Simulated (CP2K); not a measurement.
## ReSe2 in CP2K: the effect of dispersion

ReSe2:

```
CELL_PARAMETERS angstrom
6.60650 0.00000 0.00000
-3.25054 5.88107 0.00000
-1.73319 -1.20207 6.38798
ATOMIC_POSITIONS crystal
Re 0.25260 0.69730 0.50570
Re 0.74740 0.30270 0.49430
Re 0.69620 0.69800 0.50630
Re 0.30380 0.30200 0.49370
Se 0.01070 0.87790 0.29110
Se 0.98930 0.12210 0.70890
Se 0.01700 0.63800 0.77800
Se 0.98300 0.36200 0.22200
Se 0.51250 0.64000 0.77720
Se 0.48750 0.36000 0.22280
Se 0.51070 0.87790 0.29110
Se 0.48930 0.12210 0.70890
```

Alike in all runs:

* Program: CP2K 2026.2
* Task: single point
* Functional: PBE
* Potentials or basis: POTENTIAL_UZH Re GTH-PBE-q15, Se GTH-PBE-q6; DZVP-MOLOPT-PBE-GTH basis
* Density cutoff: 6123 eV
* k mesh: 4 × 4 × 3
* Occupations: fermi-dirac, width 0.05 eV
* Spin: no spin polarisation

```csv
dispersion,pressure (GPa)
none,8.1
D3,?
D3(BJ),4.7
D4,4.7
rVV10,7.1
D3(BJ)+ATM,5.1
```

Q: What does the run with dispersion D3 give?

A: Pressure 5.7 GPa.

Caveats: the basis of atomic orbitals isn't converged, which shifts pressures, moduli and gaps.

Timing: 6 timed runs behind this (inputs of 12 atoms) needed 72 to 97 s of wall time each (median 74 s), on one thread of AMD EPYC 9R45 (Zen 5). For example: PBE single point, 72 s; PBE+D3 single point, 75 s. Each time covers all that its run computed. The hosts were shared with other jobs, which can slow a run.
